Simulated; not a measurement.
## BHPb₂O₄: which input changes reach the field gradients?

Cell: a Materials Project structure (computed, not necessarily an observed phase), atoms as given.

```cif
data_BHPb2O4
_symmetry_space_group_name_H-M 'C2/m'
_symmetry_Int_Tables_number 12
_cell_length_a 13.1818
_cell_length_b 5.8511
_cell_length_c 7.6311
_cell_angle_alpha 90.000
_cell_angle_beta 116.594
_cell_angle_gamma 90.000
loop_
_atom_site_label
_atom_site_type_symbol
_atom_site_symmetry_multiplicity
_atom_site_Wyckoff_symbol
_atom_site_fract_x
_atom_site_fract_y
_atom_site_fract_z
B B 4 i 0.3296 0.0000 0.3383
H H 4 i 0.4543 0.0000 0.6092
Pb5 Pb 4 i 0.0594 0.0000 0.2608
Pb7 Pb 4 i 0.6519 0.0000 0.0627
O9 O 4 i 0.4096 0.0000 0.2682
O11 O 4 i 0.3680 0.0000 0.5434
O13 O 4 i 0.2156 0.0000 0.2128
O15 O 4 g 0.5000 0.2471 0.0000
```

One atom of each set is listed; the run and its k-mesh use a cell of 16 atoms with edges of 7.21, 7.21, 7.63 Å.

Reference run. All values are calculated (DFT, PBE, plane waves and PAW, scalar-relativistic, 420 eV cutoff, Γ-centred 4×4×3 k-points, Fermi–Dirac smearing 0.02 eV), not measured.

It gives V_zz (10²¹ V/m²) Pb5 -39.6 (η 0.30), O11 8.24 (η 0.42), B 2.40 (η 0.23), among others. Each of these runs changes the input as listed (caps on SCF iterations aside):

A. scf.initial_density.chi_scale: not typed → 0.0
B. hamiltonian.xc: xc → x

(1) How does each run end, and how far do the gradients move?

Answers

(1) 

| run | Pb5 V_zz (η) | O11 V_zz (η) | B V_zz (η) | largest change of a gradient tensor, all atoms | note |
| --- | --- | --- | --- | --- | --- |
| A | -39.6 (0.30) | 8.24 (0.42) | 2.40 (0.23) | 0.00 | converged |
| B | – | – | – | – | refused: unknown field `x` |

Run A, the only one that finished, moves no gradient tensor by more than 0.01. Run B holds a misspelt key.

On the reference run: Spin–orbit coupling is left out, which by the program's warning shifts gradients at and beside heavy atoms such as Pb by some per cent, and by up to a factor of two.
